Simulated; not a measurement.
# Calculated electrostatic potentials at the O nuclei for KPO3

Cell: a COD entry whose atoms were relaxed with PBE, the cell held.

```cif
data_KPO3
_symmetry_space_group_name_H-M 'Pnma'
_symmetry_Int_Tables_number 62
_cell_length_a 4.5400
_cell_length_b 5.8900
_cell_length_c 12.8000
_cell_angle_alpha 90.000
_cell_angle_beta 90.000
_cell_angle_gamma 90.000
loop_
_atom_site_label
_atom_site_type_symbol
_atom_site_symmetry_multiplicity
_atom_site_Wyckoff_symbol
_atom_site_fract_x
_atom_site_fract_y
_atom_site_fract_z
K K 4 c 0.2716 0.2500 0.0896
P P 4 c 0.8181 0.7500 0.1736
O9 O 4 c 0.1630 0.7500 0.2113
O13 O 8 d 0.7625 0.5303 0.1174
```

One atom of each set is listed.

Computed with an electronic-structure code: DFT, PBE, plane waves and PAW, scalar-relativistic, 420 eV cutoff, Γ-centred 5×4×2 k-points, Fermi–Dirac smearing 0.02 eV.

The potential at a nucleus is that of all electrons and the other nuclei. A higher potential binds the core electrons more strongly, so differences between sites of one element are the initial-state part of core-level shifts.

Question: Rank the O sites by the potential at the nucleus, lowest first, and give each against the lowest.
A. O13: 1 P at 1.50 Å; also 3 K at 2.80–2.95 Å
B. O9: 2 P at 1.63–1.64 Å, angle 133°

Answer: A (0.00 V), B (1.94 V).

The run behind this (20 atoms in its input) needed 3 min (wall time) on one thread of Intel Xeon Platinum 8375C (Ice Lake). The command was `dft run input.yaml --threads 1 --pin off --max-ram 3072MiB --backend cpu --events-out ev --progress --plain --runs-dir out`. The host was shared with other jobs. The program was a development build.
